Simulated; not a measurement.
Runs of the program on CrBr2. The structure is monoclinic, space group C2/m (No. 12). Conventional cell: a = 7.489 Å, b = 3.662 Å, c = 6.507 Å, α = 90.00°, β = 96.41°, γ = 90.00°. Around Br (site symmetry m) lie 2 Cr at 2.55 Å. Cr (site symmetry 2/m) has 4 Br at 2.55 Å as nearest neighbours. The cell is a database's computed one.

```tsv
task	level	cell	smearing	points for each segment of the path	gap on the mesh (eV)	pressure (GPa)	moment (μB)	largest force (eV/Å)
single point	PBE	as given	gaussian 0.025 eV	-	0.51	-0.2	4.00	0.14
band structure	PBEsol	as given	fermi-dirac 0.05 eV	14	0.40	(a)	4.00	0.40
single point	PBE	as given	gaussian 0.012 eV	-	0.51	-0.2	4.00	0.14
single point	PBE	as given	gaussian 0.024 eV	-	0.51	-0.2	4.00	0.14
relaxation of cell and atoms	BLYP	relaxed	fermi-dirac 0.05 eV	-	1.17	0.0	4.00	0.01
single point	PBE	as given	gaussian 0.026 eV	-	0.51	-0.2	4.00	0.14
single point	PBE	as given	gaussian 0.027 eV	-	0.51	-0.2	4.00	0.14
single point	PBE	as given	gaussian 0.028 eV	-	0.51	-0.2	4.00	0.14
```

Alike in all rows: potentials or basis built-in PAW; spin collinear, ferromagnetic start; k mesh 8 × 8 × 4; cutoff (eV) 420.

Task: Fill in the values left out.

Result: (a) -2.4.

Caveats: this functional lacks dispersion, which binds the layers, so the pressure and a relaxed spacing across them are unreliable (some runs); the PAW data sets come from PBE, with cores solved anew for the run's functional, which leaves a small shift of forces and pressure (some runs); the plane-wave basis is chosen anew once the cell has moved, so the energies of steps on either side of that aren't comparable (some runs); this functional lacks dispersion, which binds the layers, so the pressure and a relaxed spacing across them are unreliable, and here the layers came unbound (some runs).

A k mesh can miss the band edges, and the runs leave out spin-orbit coupling on Br.

Wall time of the runs with 3 atoms in the input: PBE single point (6 runs), 17 to 19 s each; PBEsol band structure, 40 s; BLYP cell relaxation, 9.3 min. They ran on one thread of Intel Xeon at 2.3 GHz. Launch command: `dft run input.yaml --threads 1 --pin off --max-ram 3584MiB --backend cpu --events-out ev --progress --plain --runs-dir out`. Each time covers all that its run computed. The hosts were shared with other jobs. The program was a development build.
